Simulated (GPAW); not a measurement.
Runs of GPAW 26.7.0 on AlNi. Symmetry: Cmmm, No. 65, orthorhombic system. The conventional cell has a = 3.877 Å, b = 3.906 Å, c = 3.099 Å, α = 90.00°, β = 90.00°, γ = 90.00°. Around Ni (site symmetry mmm) lie 8 Al at 2.48 to 2.49 Å and 4 Ni at 2.75 Å. Al (site symmetry mmm) is surrounded by 8 Ni at 2.48 to 2.49 Å and 4 Al at 2.75 Å. The cell comes from a database or a generator and needn't be the stable form of this composition.

```csv
level,gap on the mesh (eV),pressure (GPa),moment (μB),relaxed volume (Å³/atom)
PBEsol+D4,none,-0.1,0.00,11.63
PBEsol+D3(BJ)+ATM,none,-0.1,0.00,(b)
PBEsol+D3(BJ),none,-0.1,0.00,11.46
PBEsol,none,0.0,0.00,(a)
PBEsol+D3,none,-0.1,0.00,11.53
```

Alike in all rows: task relaxation of cell and atoms; potentials or basis PAW data sets generated in the run's folder for this functional, pw; spin collinear, ferromagnetic start; cell relaxed; k mesh 6 × 6 × 6; cutoff (eV) 600; smearing fermi-dirac 0.05 eV; the mesh is coarse, so values aren't converged.

Q: Estimate the missing entries.

A: (a) 11.83; (b) 11.54.

Caveats: all runs use coarse meshes; each step starts from the last one's moments, so a moment once lost doesn't come back; the stock nickel data set gives pressures a few GPa off other programs; the real-space grid changes only in steps as the cell moves; pairwise dispersion overbinds metals, which lowers pressure and volume (some runs).

A gap of «none» marks a metal or a gap under the smearing width.

Cost: 5 timed runs behind this (inputs of 2 atoms) took 2.7 to 3.4 min of wall time each (median 3.1 min), on one thread of Arm Neoverse V2. Of these: PBEsol+D3(BJ) cell relaxation, 2.7 min; PBEsol+D3 cell relaxation, 3 min; PBEsol cell relaxation, 3.1 min; PBEsol+D4 cell relaxation, 3.2 min. Each time covers all that its run computed. The hosts were shared with other jobs.
